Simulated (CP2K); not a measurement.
Runs of CP2K 2026.2 on Si2Ni. It takes space group Fm-3m (No. 225, cubic). Conventional cell: a = 5.406 Å, b = 5.406 Å, c = 5.406 Å, α = 90.00°, β = 90.00°, γ = 90.00°. Ni (site symmetry m-3m) has 8 Si at 2.34 Å as nearest neighbours. Si (site symmetry -43m) is surrounded by 4 Ni at 2.34 Å. 

| task | level | potentials or basis | cell | NGRIDS | pressure (GPa) | moment (μB) | V0 of scaled cells (Å³/atom) | B0 (GPa) |
| --- | --- | --- | --- | --- | --- | --- | --- | --- |
| single point | PBEsol | GTH_POTENTIALS Ni GTH-PBE-q18; POTENTIAL_UZH Si GTH-PBE-q4; TZVP-MOLOPT-SR-GTH, TZVP-MOLOPT-PBE-GTH basis | atoms moved at random, drawn with an rms of 0.05 Å | 4 | 0.6 | 0.00 | - | - |
| single point | PBEsol | GTH_POTENTIALS Ni GTH-PBE-q18; POTENTIAL_UZH Si GTH-PBE-q4; TZVP-MOLOPT-SR-GTH, TZVP-MOLOPT-PBE-GTH basis | as given | 5 | 0.4 | 0.00 | - | - |
| equation of state | PBEsol | GTH_POTENTIALS Ni GTH-PBE-q18; POTENTIAL_UZH Si GTH-PBE-q4; TZVP-MOLOPT-SR-GTH, TZVP-MOLOPT-PBE-GTH basis | as given | 5 | - | - | 13.20 | 153 |
| equation of state | LDA | GTH_POTENTIALS Ni GTH-PADE-q18, Si GTH-PADE-q4; TZVP-MOLOPT-SR-GTH, TZVP-MOLOPT-PBE-GTH basis | as given | 4 | - | - | (a) | (b) |

Alike in all rows: spin collinear, ferromagnetic start; k mesh 9 × 9 × 9; smearing fermi-dirac 0.05 eV.

Problem. Estimate the missing entries.

Solution. (a) 12.75; (b) 162.

Caveats: the basis of atomic orbitals isn't converged, which shifts pressures, moduli and gaps; the potentials were made for another functional, which shifts forces and pressure (some runs).

Runs at the PBE level aren't shown here.

Wall-clock times with 3 atoms in the input: PBEsol single point (2 runs), 2.8 to 4.6 min each; PBEsol equation of state, 15 min; LDA equation of state, 17 min. They ran on one thread of Arm Neoverse V1. Each time covers all that its run computed. The hosts were shared with other jobs, which can slow a run.
